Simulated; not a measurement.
## ZnIr under pressure: fit and missing row

ZnIr, P-6m2, a = 2.795 Å, c = 4.205 Å. The structure is a Materials Project entry; whether it is the stable form wasn't checked. The program: PBE, PAW, 420 eV, Γ-centred 18×18×10 mesh on 2 atoms, Gaussian smearing 0.10 eV; no spin polarisation. Cell and atoms are relaxed at each pressure, and no other structure is tried, so the rows at high pressure may lie past a change of phase.

```tsv
V (Å³/atom)	P (GPa)
12.420	40.01
13.154	20.00
13.629	9.99
13.909	4.97
?	2.01
14.223	-0.01
14.362	-2.01
```

Task: Take V0 = 14.223 Å³/atom, count pressures from its P0 = -0.01 GPa, fit the third-order Birch–Murnaghan form to the other rows, and predict the missing volume.

Result: With the Eulerian strain f = ½[(V0/V)^(2/3) − 1] and y = (P − P0)/[3f(1 + 2f)^(5/2)], the form is the line y = B0 + 1.5 B0 (B0′ − 4) f. Rows (f, y): 0.04729, 225.0; 0.02674, 219.0; 0.01442, 215.3; 0.00750, 213.2; -0.00323, 209.8. Means f = 0.01854, y = 216.46; Σ(Δf)² = 0.001507, ΣΔfΔy = 0.4521; the slope is their ratio. y = 210.9 + 300.1 f GPa, so B0 = 210.9 GPa and B0′ = 4 + 2 × (300.1)/(3 × 210.9) = 4.95. P = 2.01 GPa is met at f = 0.00313 (y = 211.84), so V = V0 (1 + 2f)^(−3/2) = 14.091 Å³/atom. The run gave 14.091 Å³/atom, the same to the digits shown.

Spin–orbit coupling is left out, which can shift energies with elements as heavy as these.

Run times: 7 of the runs behind this (inputs of 2 atoms) took 34 to 67 s of wall time each (median 45 s), on one thread (processor not recorded). Among them: PBE cell relaxation, 67 s. The program was a development build.
